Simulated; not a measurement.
## A vibration from a frozen displacement in W2N3

Computed with DFT PBE+D3(BJ), scalar-relativistic, plane waves, PAW. Cutoff 420 eV, Γ-centred 18×18×4 k-points, Gaussian smearing of 0.15 eV. Spin–orbit coupling is left out, which matters for the heavy elements here. No spin polarisation. Energies are free energies at this smearing, counted from the undisturbed cell; pressure is positive in compression.

The undisturbed cell (relaxed at this level; it needn't be the usual structure):

```yaml
crystal:
  lattice:
    - [2.89470, 0.00000, 0.00000]
    - [-1.44735, 2.50688, 0.00000]
    - [0.00000, 0.00000, 15.30457]
  atoms:
    - { symbol: W, position: [0.66667, 0.33333, 0.15464] }
    - { symbol: W, position: [0.33333, 0.66667, 0.84536] }
    - { symbol: W, position: [0.33333, 0.66667, 0.65464] }
    - { symbol: W, position: [0.66667, 0.33333, 0.34536] }
    - { symbol: N, position: [0.66667, 0.33333, 0.91822] }
    - { symbol: N, position: [0.33333, 0.66667, 0.08178] }
    - { symbol: N, position: [0.33333, 0.66667, 0.41822] }
    - { symbol: N, position: [0.66667, 0.33333, 0.58178] }
    - { symbol: N, position: [0.66667, 0.33333, 0.75000] }
    - { symbol: N, position: [0.33333, 0.66667, 0.25000] }
```

Every W atom is moved by x along the Cartesian unit vector (1.000, 0.000, 0.000); the cell and all other atoms stay fixed. The cell's volume is 111.06 Å³; the moved atoms weigh 735.360 u together and the others 84.042 u.

```csv
x (Å),ΔE (meV/cell),total force on the moved atoms along the move (eV/Å),pressure (GPa)
-0.1000,321.52,6.2536,1.6058
-0.0500,82.07,3.2612,0.3929
0.0000,0.00,0.0000,-0.0247
0.0750,183.08,-4.8048,0.9056
```

Task: What frequency belongs to this motion?

Result: The force constant is k = −dF/dx = 64.760 eV/Å², from the parabola through x = -0.0500, 0 and 0.0750. In every cell the moved atoms swing against the rest, so the mass is μ = m₁m₂/(m₁ + m₂) = 75.422 u, and ν̃ = 521.5 cm⁻¹ × √(|k|/μ) = 483 cm⁻¹. The pattern needn't be a normal mode: ν̃² is then a weighted mean of the squared nonzero frequencies at the zone centre of this cell, so it lies between the lowest and the highest of them.

Task: How far does the harmonic law reach?

Result: At x = -0.100 Å, kx²/2 = 323.80 meV against the computed 321.52 meV (-0.7 %): the well is still close to harmonic there.

In a metal these slopes depend on the k mesh and the smearing.

The W sublattice sits in a stiff well against nitrogen, as expected for strong W 5d–N 2p bonding. The 483 cm⁻¹ also reflects the small reduced mass: the light N atoms do most of the moving. Sliding W in the plane shortens some W–N bonds while lengthening their mirror images, so the linear terms cancel and the bond stiffness remains.

The same mirror symmetry makes the energy even in x, which rules out a cubic term. The force per unit displacement falls steadily with amplitude on both sides, so the leading anharmonicity is a mild quartic softening. The parabola through unequally spaced points takes part of this for asymmetry and slightly underestimates the curvature at the origin, which makes the energy agreement at -0.100 Å look a little better than it is.

The pressure rises for either sign of the displacement, which suggests that this motion would soften as the cell expands. The positive curvature along this one pattern doesn't establish dynamical stability, since a soft mode could be hidden in the average or lie away from the zone centre.

Time and hardware: 4 of the runs behind this (PBE+D3(BJ) single point; inputs of 10 atoms) needed 52 s to 2 min of wall time each, on 2 threads of Arm Neoverse V1 or Intel Xeon at 2.5 GHz (Skylake/Cascade Lake). Launch command: `dft run input.yaml --threads 2 --pin off --max-ram 5120MiB --backend cpu --events-out ev --progress --plain --runs-dir out`. The hosts were shared, so the times are rough. The program was a development build.
